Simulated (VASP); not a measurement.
This VASP 6.6.1 run on MgSi needs a look.

INCAR

```
PREC = Accurate ; ENCUT = 520
EDIFF = 1E-6 ; ISMEAR = -1
SIGMA = 0.05 ; LREAL = False
LASPH = True ; NELM = 76
ALGO = Normal ; ISIF = 2
LWAVE = False ; LCHARG = True
GGA = PE ; LELF = True
LVHAR = True ; NELECT = 2.0
```

KPOINTS

```
Automatic mesh
0
Gamma
  9 9 7
```

Contents of POSCAR:

```
MgSi
1.0
    2.7920582400      0.0000000000      0.0000000000
    0.0000000000      2.7920582400      0.0000000000
    0.0000000000      0.0000000000      4.1034270000
Si Mg
1 1
Direct
    0.5000000000      0.5000000000      0.5000000000
    0.0000000000      0.0000000000      0.0000000000
```

Potentials or basis: VASP PAW PBE potentials, release 64 (Si, Mg).

Run with:

```console
$ cat potpaw_PBE.64/Si/POTCAR potpaw_PBE.64/Mg/POTCAR > POTCAR
$ mpirun -np 1 vasp_std > vasp.out
```

OUTCAR:

```text
PREC = Accurate
   ENCUT = 520
   EDIFF = 1E-6
   ISMEAR = -1
   LREAL = False
   LASPH = True
   NELM = 76
   ISIF = 2
   GGA = PE
   NELECT = 2.0

 ion  position               nearest neighbor table
   1  0.500  0.500  0.500-   2 2.85   2 2.85   2 2.85   2 2.85   2 2.85   2 2.85   2 2.85   2 2.85

   2  0.000  0.000  0.000-   1 2.85   1 2.85   1 2.85   1 2.85   1 2.85   1 2.85   1 2.85   1 2.85
[... 198 lines left out ...]

  FORCE on cell =-STRESS in cart. coord.  units (eV):
  Direction    XX          YY          ZZ          XY          YZ          ZX
  --------------------------------------------------------------------------------------
  -------------------------------------------------------------------------------------
  Total      -29.7136607    -29.7136607    -28.7379705      0.0000000      0.0000000      0.0000000
  in kB    -1488.2335260  -1488.2335260  -1439.3652689      0.0000000      0.0000000      0.0000000
  external PRESSURE =   -1471.9441070 kB  Pullay stress =       0.0000000 kB

 VOLUME and BASIS-vectors are now :
 -----------------------------------------------------------------------------
  energy-cutoff  :      520.00
  volume of cell :       31.99
      direct lattice vectors                 reciprocal lattice vectors
     2.792058240  0.000000000  0.000000000     0.358158718  0.000000000  0.000000000
     0.000000000  2.792058240  0.000000000     0.000000000  0.358158718  0.000000000
     0.000000000  0.000000000  4.103427000     0.000000000  0.000000000  0.243698743

 POSITION                                       TOTAL-FORCE (eV/Angst)
 -----------------------------------------------------------------------------------
      1.39603      1.39603      2.05171         0.000000      0.000000      0.000000
      0.00000      0.00000      0.00000         0.000000      0.000000      0.000000
 -----------------------------------------------------------------------------------
    total drift:                               -0.000000     -0.000000     -0.000000

  FREE ENERGIE OF THE ION-ELECTRON SYSTEM (eV)
  ---------------------------------------------------
  free  energy   TOTEN  =       -26.0857126406 eV

  energy  without entropy=      -26.0810858435  energy(sigma->0) =      -26.08339924
```

On the terminal:

```text
POSCAR found type information on POSCAR SiMg
 POSCAR found :  2 types and       2 ions
 scaLAPACK will be used
 LDA part: xc-table for (Slater+PW92), standard interpolation
 POSCAR, INCAR and KPOINTS ok, starting setup
 FFT: planning ... GRIDC
 FFT: planning ... GRID_SOFT
 FFT: planning ... GRID
 WAVECAR not read
 entering main loop
 the old and the new charge density differ
 old charge density:     6.00000 new    2.00000
    0.763E+00
```

Q: How did it end, and where is the flaw?

A: The calculation finished and met its thresholds. The input holds a flaw that was put in on purpose: wrong number of electrons (NELECT = 2). The program doesn't stop on it, so the numbers can't be trusted though the run ends normally.

The PBE single point behind this (2 atoms in its input) took 11 s on one MPI rank of AMD EPYC 7R43 (Zen 3). The host was shared, so the time is rough.
